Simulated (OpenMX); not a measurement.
# Br (P-1) in OpenMX: settings compared

One crystal, Br, is run at these levels: LDA, PBE; tasks: density of states, band structure.

All numbers are computed with OpenMX 3.8.5; they aren't measurements. Logs are shortened: lines on timing, memory, paths and dates and some standing lists are left out, and cuts for length are marked.

## Step 1: The cell of the first run

The typed cell holds 1 atom: a = 4.129 Å, b = 4.249 Å, c = 4.243 Å, α = 145.20°, β = 130.98°, γ = 61.93°.

## Step 2: Density of states, LDA (cell strained at random at fixed volume)

File Br.dat:

```
System.CurrrentDirectory             ./
System.Name                          Br
DATA.PATH                            ./DFT_DATA13
level.of.stdout                      1
level.of.fileout                     0
Species.Number                       1
<Definition.of.Atomic.Species
  Br  Br8.0-s3p2d2           Br_CA13
Definition.of.Atomic.Species>

Atoms.Number                         1
Atoms.SpeciesAndCoordinates.Unit     FRAC
<Atoms.SpeciesAndCoordinates
    1  Br    0.0000000000    0.0000000000    0.0000000000   3.500  3.500
Atoms.SpeciesAndCoordinates>

Atoms.UnitVectors.Unit               Ang
<Atoms.UnitVectors
    -1.2711970000    1.6682400000    3.5565600000
     1.2746730000   -1.8105940000    3.6262420000
     1.2650080000    1.8059650000   -3.6249920000
Atoms.UnitVectors>

scf.XcType                           LDA
scf.SpinPolarization                 off
scf.ElectronicTemperature            580.226
scf.energycutoff                     300.0
scf.maxIter                          100
scf.EigenvalueSolver                 band
scf.Kgrid                            13 13 13
scf.Mixing.Type                      rmm-diisk
scf.Init.Mixing.Weight               0.05
scf.Min.Mixing.Weight                0.001
scf.Max.Mixing.Weight                0.3
scf.Mixing.History                   25
scf.Mixing.StartPulay                8
scf.criterion                        1.0e-8
scf.stress.tensor                    on
MD.Type                              nomd
Dos.fileout                          on
Dos.Erange                           -15.0 15.0
Dos.Kgrid                            17 17 17
```

File dos.in:

```
1
1
```

File pdos.in:

```
1
2
1
```

Potentials or basis: OpenMX 2013 LDA set, Br8.0-s3p2d2, grid cutoff 300 Ry.

Started as:

```sh
openmx Br.dat -nt 1 > Br.std
DosMain Br.Dos.val Br.Dos.vec < dos.in
DosMain Br.Dos.val Br.Dos.vec < pdos.in
```

Br.out:

```text
Required cutoff energy (Ryd) for 3D-grids = 300.0000
      Used cutoff energy (Ryd) for 3D-grids = 298.6381, 301.1659, 291.0541
  Num. of grids of a-, b-, and c-axes = 32, 25, 21

  Num.Grid1.    32
  Num.Grid2.    25
  Num.Grid3.    21

  Cell_Volume =    213.758773307895 (Bohr^3)
  GridVol     =      0.012723736506 (Bohr^3)
  Cell vectors (bohr) of the grid cell (gtv)
    gtv_a = -0.075069187734,  0.098516140100,  0.210028870686
    gtv_b =  0.096351307802, -0.136861061463,  0.274104149931
    gtv_c =  0.113834213970,  0.162513285474, -0.326201980514
    |gtv_a| =  0.243829734300
    |gtv_b| =  0.321166015744
    |gtv_c| =  0.381806925444

***********************************************************

***********************************************************
                  SCF history at MD= 1
***********************************************************

   SCF=   1  NormRD=  1.000000000000  Uele= -3.147154632622
   SCF=   2  NormRD=  0.271154621871  Uele= -3.150819755279
   SCF=   3  NormRD=  0.255420435073  Uele= -3.153535307637
   SCF=   4  NormRD=  0.173022490250  Uele= -3.167666987601
   SCF=   5  NormRD=  0.117502723253  Uele= -3.176882367169
   SCF=   6  NormRD=  0.080013847273  Uele= -3.182940619428
   SCF=   7  NormRD=  0.054599477542  Uele= -3.186955692428
   SCF=   8  NormRD=  0.037317555910  Uele= -3.189637641946
   SCF=   9  NormRD=  0.001127214283  Uele= -3.195249297042
   SCF=  10  NormRD=  0.000162323631  Uele= -3.195388911147
   SCF=  11  NormRD=  0.000004998754  Uele= -3.195391815310
   SCF=  12  NormRD=  0.000001601739  Uele= -3.195394071171
   SCF=  13  NormRD=  0.000000067446  Uele= -3.195393331304
   SCF=  14  NormRD=  0.000000017393  Uele= -3.195393344536
   SCF=  15  NormRD=  0.000000001399  Uele= -3.195393346130

***********************************************************
        Total energy (Hartree) at MD = 1
***********************************************************

  Uele.         -3.195393346130

  Ukin.          4.282510626675
  UH0.        -185.422951131924
  UH1.           0.005109245354
  Una.          -6.229018214951
  Unl.           2.302400023724
  Uxc0.         -1.665673229976
  Uxc1.         -1.665673229976
  Ucore.       174.310581812088
  Uhub.          0.000000000000
  Ucs.           0.000000000000
  Uzs.           0.000000000000
  Uzo.           0.000000000000
  Uef.           0.000000000000
  UvdW           0.000000000000
  Utot.        -14.082714098987

  Note:

  Utot = Ukin+UH0+UH1+Una+Unl+Uxc0+Uxc1+Ucore+Uhub+Ucs+Uzs+Uzo+Uef+UvdW

  Uene:   band energy
  Ukin:   kinetic energy
  UH0:    electric part of screened Coulomb energy
  UH1:    difference electron-electron Coulomb energy
  Una:    neutral atom potential energy
  Unl:    non-local potential energy
  Uxc0:   exchange-correlation energy for alpha spin
  Uxc1:   exchange-correlation energy for beta spin
  Ucore:  core-core Coulomb energy
  Uhub:   LDA+U energy
  Ucs:    constraint energy for spin orientation
  Uzs:    Zeeman term for spin magnetic moment
  Uzo:    Zeeman term for orbital magnetic moment
  Uef:    electric energy by electric field
  UvdW:   semi-empirical vdW energy

  (see also PRB 72, 045121(2005) for the energy contributions)

  Chemical potential (Hartree)      -0.244743684286

***********************************************************
           Eigenvalues (Hartree) of SCF KS-eq.
***********************************************************

   Chemical Potential (Hatree) =  -0.24474368428614
   Number of States            =   6.99999999999999
   Eigenvalues
              Up-spin           Down-spin

   kloop=0
   k1=  -0.46154 k2=  -0.46154 k3=  -0.46154

    1   -0.82194938263527  -0.82194938263527
    2   -0.38008184912752  -0.38008184912752
    3   -0.30522767253747  -0.30522767253747
    4   -0.13436619264675  -0.13436619264675
    5    0.05372319002455   0.05372319002455
    6    0.23949229843603   0.23949229843603
    7    0.26769648898334   0.26769648898334
    8    0.34462725329194   0.34462725329194
    9    0.39060363212663   0.39060363212663
   10    0.51172096294313   0.51172096294313
   11    0.56671777762805   0.56671777762805
   [... 8 higher levels ...]

   kloop=1
   k1=  -0.46154 k2=  -0.46154 k3=  -0.38461

    1   -0.80787078852054  -0.80787078852054
    2   -0.36324965253679  -0.36324965253679
    3   -0.31397749765090  -0.31397749765090
    4   -0.21070925108830  -0.21070925108830
    5    0.11245995749589   0.11245995749589
    6    0.17917416047903   0.17917416047903
    7    0.31548223455124   0.31548223455124
    8    0.36663362667846   0.36663362667846
    9    0.40363115007704   0.40363115007704
   10    0.41945463590640   0.41945463590640
   11    0.48327510814300   0.48327510814300
   [... 8 higher levels ...]

   [... 1096 further k-points ...]

   kloop=1098
   k1=   0.00000 k2=  -0.00000 k3=   0.00000

    1   -0.83368898371639  -0.83368898371639
    2   -0.31587722925924  -0.31587722925924
    3   -0.29172847416898  -0.29172847416898
    4   -0.09389137925995  -0.09389137925995
    5    0.01494940321091   0.01494940321091
    6    0.12314429794857   0.12314429794857
    7    0.20197849696003   0.20197849696003
    8    0.32356130779858   0.32356130779858
    9    0.51998143295643   0.51998143295643
   10    0.62590185058684   0.62590185058684
   11    0.72336069650350   0.72336069650350
   [... 8 higher levels ...]

***********************************************************
                   Mulliken populations
***********************************************************

  Total spin moment (muB)   0.000000000

                    Up spin      Down spin     Sum           Diff
      1   Br      3.500000000  3.500000000   7.000000000   0.000000000

 Sum of MulP: up   =     3.50000 down          =     3.50000
              total=     7.00000 ideal(neutral)=     7.00000

  Decomposed Mulliken populations

    1   Br          Up spin      Down spin     Sum           Diff
            multiple
  s           0    0.990595107  0.990595107   1.981190214   0.000000000
   sum over m      0.990595107  0.990595107   1.981190214   0.000000000
  s           1   -0.001782391 -0.001782391  -0.003564781   0.000000000
   sum over m     -0.001782391 -0.001782391  -0.003564781   0.000000000
  s           2   -0.006892153 -0.006892153  -0.013784307   0.000000000
   sum over m     -0.006892153 -0.006892153  -0.013784307   0.000000000
   sum over m+mul  0.981920563  0.981920563   1.963841125   0.000000000
  px          0    0.621005526  0.621005526   1.242011052   0.000000000
  py          0    0.884959304  0.884959304   1.769918608   0.000000000
  pz          0    0.960538555  0.960538555   1.921077110   0.000000000
   sum over m      2.466503385  2.466503385   4.933006769   0.000000000
  px          1   -0.003669772 -0.003669772  -0.007339544   0.000000000
  py          1   -0.001652291 -0.001652291  -0.003304581   0.000000000
  pz          1   -0.001587744 -0.001587744  -0.003175488   0.000000000
   sum over m     -0.006909806 -0.006909806  -0.013819613   0.000000000
   sum over m+mul  2.459593578  2.459593578   4.919187157   0.000000000
  d3z^2-r^2   0    0.009885226  0.009885226   0.019770451   0.000000000
  dx^2-y^2    0    0.030606973  0.030606973   0.061213947   0.000000000
  dxy         0    0.014814238  0.014814238   0.029628475   0.000000000
  dxz         0    0.017258543  0.017258543   0.034517086   0.000000000
  dyz         0    0.002036348  0.002036348   0.004072697   0.000000000
   sum over m      0.074601328  0.074601328   0.149202656   0.000000000
  d3z^2-r^2   1   -0.006560601 -0.006560601  -0.013121202   0.000000000
  dx^2-y^2    1   -0.002072534 -0.002072534  -0.004145068   0.000000000
  dxy         1   -0.006682272 -0.006682272  -0.013364545   0.000000000
  dxz         1   -0.001472023 -0.001472023  -0.002944045   0.000000000
  dyz         1    0.000671961  0.000671961   0.001343922   0.000000000
   sum over m     -0.016115469 -0.016115469  -0.032230938   0.000000000
   sum over m+mul  0.058485859  0.058485859   0.116971718   0.000000000

***********************************************************
       xyz-coordinates (Ang) and forces (Hartree/Bohr)
***********************************************************

<coordinates.forces
  1
    1    Br     0.00000   0.00000   0.00000   0.000000000000 -0.000000000000 -0.000000000000
coordinates.forces>

***********************************************************
       Fractional coordinates of the final structure
***********************************************************

     1     Br     0.00000000000000   0.00000000000000   0.00000000000000
```

Run time: 61 s. Hardware: 1 thread of Arm Neoverse N1, shared host; peak memory 0.31 GiB.

Results:

```
Free energy            : -383.2154 eV
Pressure               : -0.4 GPa
Band gap on the k mesh : none (metal or under the smearing width)
```

States per cell in windows of 0.5 eV (zero at the Fermi level; states under -8 eV left out):
```
from (eV)  total  Br1_p  Br1_d  Br1_s
     -8.0   0.00   0.00   0.00   0.00
     -7.5   0.00   0.00   0.00   0.00
     -7.0   0.00   0.00   0.00   0.00
     -6.5   0.13   0.14   0.01   0.00
     -6.0   0.22   0.22   0.00   0.00
     -5.5   0.11   0.10   0.00   0.00
     -5.0   0.10   0.10   0.00   0.00
     -4.5   0.12   0.12   0.00   0.00
     -4.0   0.33   0.33   0.00   0.00
     -3.5   0.39   0.38   0.01   0.00
     -3.0   0.46   0.44   0.01   0.00
     -2.5   0.62   0.60   0.02   0.00
     -2.0   0.66   0.64   0.02   0.00
     -1.5   0.69   0.66   0.03   0.01
     -1.0   0.57   0.55   0.02   0.00
     -0.5   0.63   0.61   0.02   0.00
      0.0   0.21   0.20   0.01   0.00
      0.5   0.14   0.13   0.01   0.00
      1.0   0.07   0.06   0.01   0.00
      1.5   0.07   0.06   0.00   0.00
      2.0   0.09   0.08   0.01   0.00
      2.5   0.08   0.07   0.00   0.00
      3.0   0.08   0.08   0.00   0.00
      3.5   0.20   0.19   0.00   0.00
      4.0   0.04   0.04   0.00   0.00
      4.5   0.00   0.00   0.00   0.00
      5.0   0.00   0.00   0.00   0.00
      5.5   0.00   0.00   0.00   0.00
      6.0   0.01   0.00   0.01   0.00
      6.5   0.06   0.00   0.06   0.00
      7.0   0.17   0.01   0.15   0.01
      7.5   0.24   0.03   0.20   0.01
```

Caveat: the basis of atomic orbitals isn't converged, which shifts pressures, moduli and gaps; an odd number of electrons without spin polarisation forces a metal; a magnetic or distorted state may lie lower.

## Step 3: Band structure, PBE, non-collinear spin, ferromagnetic start, moments held on the sites, spin-orbit coupling (volume scaled by 1.08)

File Br.dat:

```
System.CurrrentDirectory             ./
System.Name                          Br
DATA.PATH                            ./DFT_DATA13
level.of.stdout                      1
level.of.fileout                     0
Species.Number                       1
<Definition.of.Atomic.Species
  Br  Br7.0-s3p2d2           Br_PBE13
Definition.of.Atomic.Species>

Atoms.Number                         1
Atoms.SpeciesAndCoordinates.Unit     FRAC
<Atoms.SpeciesAndCoordinates
    1  Br    0.0000000000    0.0000000000    0.0000000000   3.750  3.250     0.00    0.00    0.00    0.00  1  off
Atoms.SpeciesAndCoordinates>

Atoms.UnitVectors.Unit               Ang
<Atoms.UnitVectors
    -1.3202058129    1.7646923042    3.6709672926
     1.3202058129   -1.7646923042    3.6709672926
     1.3202058129    1.7646923042   -3.6709672926
Atoms.UnitVectors>

scf.XcType                           GGA-PBE
scf.SpinPolarization                 nc
scf.SpinOrbit.Coupling               on
scf.Constraint.NC.Spin               on2
scf.Constraint.NC.Spin.v             0.5
scf.ElectronicTemperature            580.226
scf.energycutoff                     300.0
scf.maxIter                          100
scf.EigenvalueSolver                 band
scf.Kgrid                            11 11 11
scf.Mixing.Type                      rmm-diisk
scf.Init.Mixing.Weight               0.05
scf.Min.Mixing.Weight                0.001
scf.Max.Mixing.Weight                0.3
scf.Mixing.History                   25
scf.Mixing.StartPulay                8
scf.criterion                        1.0e-7
MD.Type                              nomd
Band.dispersion                      on
Band.Nkpath                          13
<Band.kpath
   10   0.000000  0.000000  0.000000   -0.282334  0.282334  0.282334  G X
    5  -0.282334  0.282334  0.282334   -0.474562  0.474562  0.090106  X L
    4  -0.474562  0.474562  0.090106   -0.500000  0.500000  0.000000  L T
    4  -0.500000  0.500000  0.000000   -0.750000  0.250000  0.250000  T W
    7  -0.750000  0.250000  0.250000   -0.500000  0.000000  0.500000  W R
    4  -0.500000  0.000000  0.500000   -0.717666 -0.282334  0.717666  R X1
    8  -0.717666 -0.282334  0.717666   -0.500000 -0.500000  0.500000  X1 Z
    7  -0.500000 -0.500000  0.500000    0.000000  0.000000  0.000000  Z G
    8   0.000000  0.000000  0.000000   -0.307772  0.307772 -0.307772  G Y
    4  -0.307772  0.307772 -0.307772   -0.500000  0.000000  0.000000  Y S
    9  -0.500000  0.000000  0.000000   -0.750000  0.250000  0.250000  S W
    8  -0.525438  0.525438 -0.090106   -0.307772  0.307772 -0.307772  L1 Y
    5  -0.692228 -0.307772  0.307772   -0.500000 -0.500000  0.500000  Y1 Z
Band.kpath>
```

Potentials or basis: OpenMX 2013 PBE set, Br7.0-s3p2d2, grid cutoff 300 Ry.

Started as:

```sh
openmx Br.dat -nt 1 > Br.std
```

Wall time 1.8 min (1 thread of Arm Neoverse N1, shared host); peak memory 0.3 GiB.

The run converged. Its results:

```yaml
Free_energy: -381.7194 eV
Band_gap_along_the_path: none (metal or under the smearing width)
Net_moment: 0.30 μB per cell
```

Levels at the corners of the path, in eV from the Fermi level:
| point | band 4 | band 5 | band 6 | band 7 | band 8 | band 9 |
| --- | --- | --- | --- | --- | --- | --- |
| Γ | -1.65 | -1.20 | -0.84 | 3.09 | 3.64 | 7.09 |
| X | -5.13 | -1.05 | -0.68 | 0.32 | 0.74 | 8.84 |
| L | -4.81 | -1.48 | -1.10 | -0.53 | -0.16 | 7.51 |
| T | -5.05 | -1.54 | -1.14 | -0.28 | 0.11 | 6.84 |
| W | -5.06 | -1.55 | -1.15 | -0.29 | 0.10 | 7.01 |
| R | -5.42 | -0.64 | -0.27 | 0.47 | 0.87 | 7.77 |
| X1 | -5.13 | -1.05 | -0.68 | 0.32 | 0.74 | 8.84 |
| Z | -3.19 | -1.49 | -1.07 | 3.00 | 3.55 | 7.92 |
| Γ | -1.65 | -1.20 | -0.84 | 3.09 | 3.64 | 7.09 |
| Y | -3.26 | -2.72 | -2.36 | 3.16 | 3.72 | 8.74 |
| S | -3.55 | -2.22 | -1.83 | 3.20 | 3.76 | 6.91 |
| W|L1 | -5.06 | -1.55 | -1.15 | -0.29 | 0.10 | 7.01 |
| Y|Y1 | -3.26 | -2.72 | -2.36 | 3.16 | 3.72 | 8.74 |
| Z | -3.19 | -1.49 | -1.07 | 3.00 | 3.55 | 7.92 |

Moments on the atoms (μB; x, y, z):
```
Br  0.00 0.00 0.30
```

Caveat: total energies with and without spin-orbit coupling shouldn't be compared in this program; the basis of atomic orbitals isn't converged, which shifts pressures, moduli and gaps.

[end of part 1 of 2]
